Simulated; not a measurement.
## NiPt: the effect of functional

The system is NiPt.

```xyz
2
Lattice="1.3714 0.7918 4.2853 -1.3714 0.7918 4.2853 0.0000 -1.5836 4.2853" Properties=species:S:1:pos:R:3 pbc="T T T"
Pt    0.0000    0.0000    6.4280
Ni    0.0000    0.0000    0.0000
```

The cell comes from a database or a generator and needn't be the stable form of this composition.

The cell isn't the ideal one: volume scaled by 1.04.

Alike in all runs:

```yaml
Program: an electronic-structure code
Task: single point
Potentials_or_basis: all-electron LAPW, scalar-relativistic
Cutoff: 280 eV (chosen from the basis error)
Basis_error_allowed: 0.001 eV/atom
k_mesh: 11 × 11 × 11
Occupations: fermi-dirac, width 0.05 eV
Spin: collinear spin, ferromagnetic start
Starting_moments: "[0.0, 1.0] μB"
```

```csv
functional,pressure (GPa),moment (μB)
LDA,-20.4,1.02
PBEsol,-14.8,1.05
r2SCAN,?,?
```

Q: What does the run with functional r2SCAN give?

A: Pressure -8.2 GPa; moment 1.13 μB.

Timing: 3 timed runs behind this (inputs of 2 atoms) took 57 to 97 s of wall time each, on 2 threads of Arm Neoverse V1 or Arm Neoverse V2. The hosts were shared with other jobs. The program was a development build.
